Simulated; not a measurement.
The system is HfB.

```
Hf B
1.0
     0.00000    2.31000    2.31000
     2.31000    0.00000    2.31000
     2.31000    2.31000    0.00000
Hf B
1 1
Direct
  0.50000 0.50000 0.50000
  0.00000 0.00000 0.00000
```

```yaml
Program: an electronic-structure code
Task: relaxation of cell and atoms
Functional: RPBE
Potentials_or_basis: built-in PAW
Cutoff: "420 eV (not typed: the program's choice for these potentials)"
k_mesh: 10 × 10 × 10
Occupations: fermi-dirac, width 0.05 eV
Spin: no spin polarisation
```

At the start: volume 12.33 Å³/atom.

Where does the relaxation end?

It ends after 7 steps and the volume is 14.41 Å³/atom (+16.9 %); space group Fm-3m (No. 225, to 0.05 Å).

Step by step:
```csv
step,energy change (eV),largest force (eV/Å),volume (Å³)
1,0.0000,0.0000,24.65
2,-0.3777,0.0000,28.44
3,-0.3797,0.0000,28.73
4,-0.3797,0.0000,28.80
5,-0.3841,0.0000,28.80
6,-0.3841,0.0000,28.82
7,-0.3842,0.0000,28.82
```

Final structure:
```xyz
2
Lattice="0.0000 2.4333 2.4333 2.4333 0.0000 2.4333 2.4333 2.4333 0.0000" Properties=species:S:1:pos:R:3 pbc="T T T"
Hf    2.4333    2.4333    2.4333
B     0.0000    0.0000    0.0000
```

Caveat: the volume moved by over 15 %; the plane-wave basis is chosen anew once the cell has moved, so the energies of steps on either side of that aren't comparable; the volume moved by +17 % from the deposited cell, more than functionals usually miss; the PAW data sets come from PBE, with cores solved anew for the run's functional, which leaves a small shift of forces and pressure.

Time and hardware: the RPBE cell relaxation behind this (2 atoms in its input) took 4.5 s of wall time on 2 threads of Intel Xeon 6975P-C (Granite Rapids), with a peak memory of 0.38 GiB. Command: `dft run input.yaml --threads 2 --pin off --max-ram 5632MiB --backend cpu --events-out ev --progress --plain --runs-dir out`. The host was shared, so the time is rough. The program was a development build.
